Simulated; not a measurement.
## Cu3Ge: convergence with smearing width

Input of the first run (smearing width 0.3 eV); the others differ in this setting and in those tied to it:

The input input.yaml:

```yaml
crystal:
  lattice:
    - [2.7283738311, 0.0, 0.0]
    - [-1.3641869156, 2.3628410488, 0.0]
    - [0.0, 0.0, 8.269485]
  atoms:
    - { symbol: Ge, position: [0.0, 0.0, 0.0] }
    - { symbol: Cu, position: [0.6666666667, 0.3333333333, 0.257692] }
    - { symbol: Cu, position: [0.6666666667, 0.3333333333, 0.742308] }
    - { symbol: Cu, position: [0.0, 0.0, 0.5] }
hamiltonian:
  xc: pbesol
  pseudopotentials: { kind: paw }
kpoints:
  mp_grid: { grid: [9, 9, 3] }
scf:
  occupations: { method: fermi_dirac, width: 0.3 }
output:
  forces: true
  stress: true
  eigenvalues: true
```

Potentials or basis: built-in PAW.

Command:

```console
$ dft run input.yaml --threads 2 --pin off --max-ram 5632MiB --backend cpu --events-out ev --progress --plain --runs-dir out
```

The cell comes from a database or a generator and needn't be the stable form of this composition.

Hardware: 2 threads of Arm Neoverse V1, on a shared host.

Question: The values tried are 0.3 eV, 0.2 eV, 0.15 eV, 0.1 eV, 0.05 eV, 0.025 eV, 0.01 eV, 0.005 eV, loosest first. From which on does the energy stay within 1 meV/atom of the tightest run that finished?

Answer: From 0.05 eV on.

| smearing width | energy less the tightest run, at zero smearing (meV/atom) | pressure (GPa) | largest force (eV/Å) | SCF cycles | CPU time (s) | peak memory (GiB) |
| --- | --- | --- | --- | --- | --- | --- |
| 0.3 eV | -8.39 | -4.86 | 0.043 | 8 | 5.9 | 0.33 |
| 0.2 eV | -5.68 | -5.13 | 0.037 | 8 | 5.9 | 0.32 |
| 0.15 eV | -3.32 | -5.22 | 0.038 | 8 | 6.5 | 0.32 |
| 0.1 eV | -1.45 | -5.30 | 0.043 | 8 | 5.6 | 0.32 |
| 0.05 eV | -0.56 | -5.37 | 0.052 | 9 | 5.5 | 0.32 |
| 0.025 eV | -0.25 | -5.46 | 0.059 | 9 | 5.5 | 0.32 |
| 0.01 eV | -0.09 | -5.49 | 0.067 | 8 | 5.5 | 0.32 |
| 0.005 eV | 0.00 | -5.48 | 0.068 | 8 | 5.6 | 0.32 |

Against the tightest run, the pressure stays within 0.1 GPa from 0.025 eV on; the largest force stays within 0.005 eV/Å from 0.01 eV on. Narrower smearing needs a denser k mesh, so at a fixed mesh the narrowest width isn't the most accurate. The tightest run that finished is the yardstick and may itself not be fully converged.

Caveat, for the tightest run too: the PAW data sets come from PBE, with cores solved anew for the run's functional, which leaves a small shift of forces and pressure.
